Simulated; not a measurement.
**CsAu: frozen-core PAW against all-electron methods**

```
Cs Au
1.0
     4.28285    0.00000    0.00000
     0.00000    4.28285    0.00000
     0.00000    0.00000    4.28285
Cs Au
1 1
Direct
  0.00000 0.00000 0.00000
  0.50000 0.50000 0.50000
```

Atom numbers follow the list: Cs1, Au2.

The cell is the one relaxed in the Materials Project (mp-2667), not relaxed further here; entries there can be hypothetical.

Spin–orbit coupling is left out, though it moves levels of the heavy atoms by tenths of an eV or more.

All numbers are computed: DFT, PBE, PAW with the program's default frozen-core files, scalar-relativistic; DFT, PBE, all-electron LAPW, scalar-relativistic.

For PAW: a Γ-centred 7×7×7 k mesh, Fermi–Dirac smearing of 0.02 eV, cutoff 420 eV, no spin polarisation. LAPW targets a basis error of 1 meV/atom. The runs share mesh, smearing and spin set-up. Plane-wave (PAW) pressures include the program's estimate of the Pulay term.

Stress and pressure are positive in compression.

Levels count from the top of the valence band.

```csv
quantity,PAW,LAPW
pressure (GPa),0.73,0.73
band gap (eV),0.996,0.998
highest filled level at R (eV),0.000,0.000
lowest empty level at R (eV),1.622,1.624
highest filled level at X (eV),-0.894,-0.893
lowest empty level at X (eV),0.996,0.998
highest filled level at M (eV),-1.126,-1.125
lowest empty level at M (eV),3.527,3.529
```

PAW's pressure differs from the LAPW value by about 0.01 GPa or less.

Of two timed runs behind this (inputs of 2 atoms), the shorter took 4.3 s of wall time and the longer 7.7 s, on one thread (processor not recorded). The program was a development build.
